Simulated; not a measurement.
## GaFe$_{3}$: which magnetic state is lowest?

Theory: DFT PBE, scalar-relativistic, plane waves, PAW.

```
Ga Fe
1.0
     3.70100    0.00000    0.00000
     0.00000    3.70100    0.00000
     0.00000    0.00000    3.70100
Ga Fe
1 3
Direct
  0.00000 0.00000 0.00000
  0.00000 0.50000 0.50000
  0.50000 0.00000 0.50000
  0.50000 0.50000 0.00000
```

```
plane-wave cutoff                               : 420 eV
Γ-centred k-mesh                                : 12×12×12
occupation rule                                 : Gaussian smearing, 0.1 eV
list of starting moments (μB, in atom order)    : 0 4 4 4
check for lower electronic states after the SCF : off
```

Each order was relaxed in cell and atoms. Site moments are spin moments in atom-centred spheres that scale with the neighbour distance. The states are those that the runs reached from these starts; a lower one can exist. No antiferromagnetic start is among these.

```csv
start,ends,energy above lowest (meV/atom),site moments (μB),gap on mesh (eV),volume (Å³/atom)
no spin,non-magnetic,367,none over 0.05,metal,11.27
ferromagnetic,ferromagnetic,0.00,"Ga -0.11, Fe +2.40 (×3)",metal,12.21
```

Cost: 2 runs of about 2.8 core-minutes in all, on Arm Neoverse V1 (shared hosts).